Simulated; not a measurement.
# Size effect of resistivity from band structure

Plane-wave DFT, PBEsol, scalar-relativistic PAW potentials, cutoff 420 eV, no spin-orbit coupling; no spin polarisation. Relaxed crystals; Boltzmann transport at 300 K with one relaxation time τ for all states, on bands interpolated from the mesh shown (Fermi–Dirac smearing 0.15 eV in the self-consistent run).

```csv
metal,k mesh,"σ/τ xx, yy, zz (10²⁰ Ω⁻¹ m⁻¹ s⁻¹)","N(E_F) (states eV⁻¹ nm⁻³, both spins)"
Au (Fm-3m),20×20×20,"16.27, 16.27, 16.27",16.7
Pt (Fm-3m),20×20×20,"16.11, 16.11, 16.11",133.1
AlRu (Pm-3m),14×14×14,"12.64, 12.64, 12.64",60.3
Ru (P6_3/mmc),18×18×10,"14.94, 14.94, 18.74",58.6
ZrS (Fm-3m),14×14×14,"16.90, 16.90, 16.90",36.7
Al (Fm-3m),20×20×20,"31.58, 31.58, 31.58",25.0
```

Get the Fermi velocity and ρλ of each, along its best-conducting axis, without knowing τ.

The trace of σ/τ is e²N(E_F)⟨v²⟩, which gives the root mean square velocity. With ρ = 1/((σ/τ)τ) and λ = vτ the time drops out: ρλ = v/(σ/τ).
```tsv
metal	v (10⁵ m/s)	ρλ (10⁻¹⁶ Ω m²)
Pt (Fm-3m)	4.76	3.0
Ru (P6_3/mmc)	7.20	3.8
Al (Fm-3m)	15.37	4.9
AlRu (Pm-3m)	6.26	5.0
ZrS (Fm-3m)	9.28	5.5
Au (Fm-3m)	13.51	8.3
```

ρλ measures the inverse of the Fermi surface's area in k space (1/(ρλ) = e²S_F/(12π³ħ) for an isotropic metal), not the velocity: slow d electrons on a large surface can match fast s electrons. Copper's value in the literature is about 6.7×10⁻¹⁶ Ω m².

How much resistivity do surfaces and grain boundaries add in a square wire 10 nm wide, with diffuse surfaces, grains as wide as the wire and a reflection coefficient of 0.3?

In the common approximations to Fuchs–Sondheimer and Mayadas–Shatzkes, Δρ = ρλ [3(1 − p)/(4d) + 3R/(2D(1 − R))], with specularity p = 0, R = 0.3, and width d and grain size D both 10 nm, so Δρ = ρλ × 1.39×10⁸ m⁻¹: Pt (Fm-3m) 4.1 μΩ cm, Ru (P6_3/mmc) 5.3 μΩ cm, Al (Fm-3m) 6.8 μΩ cm, AlRu (Pm-3m) 6.9 μΩ cm, ZrS (Fm-3m) 7.7 μΩ cm, Au (Fm-3m) 11.6 μΩ cm. The rise is smallest in Pt (Fm-3m). The wire's resistivity is this plus the bulk value, which needs phonon and disorder scattering and wasn't computed, so a small ρλ is needed but not enough: a wire metal must also be stable, stay ordered and resist electromigration and oxidation. One τ for all states gives, as a rule, a lower ρλ than one λ would, by some tens of per cent where velocities vary over the Fermi surface, which flatters d metals against copper, and the values hang on the mesh; the best axis of an anisotropic metal needs oriented grains, and the mean velocity understates λ along it.

Spin-orbit coupling, left out, matters for the members with heavy elements.

Cost: about 16 core-minutes for the runs cited, on Intel Xeon 6975P-C (Granite Rapids), Intel Xeon Platinum 8488C (Sapphire Rapids), Intel Xeon Platinum 8259CL (Skylake/Cascade Lake) and other processors (shared hosts).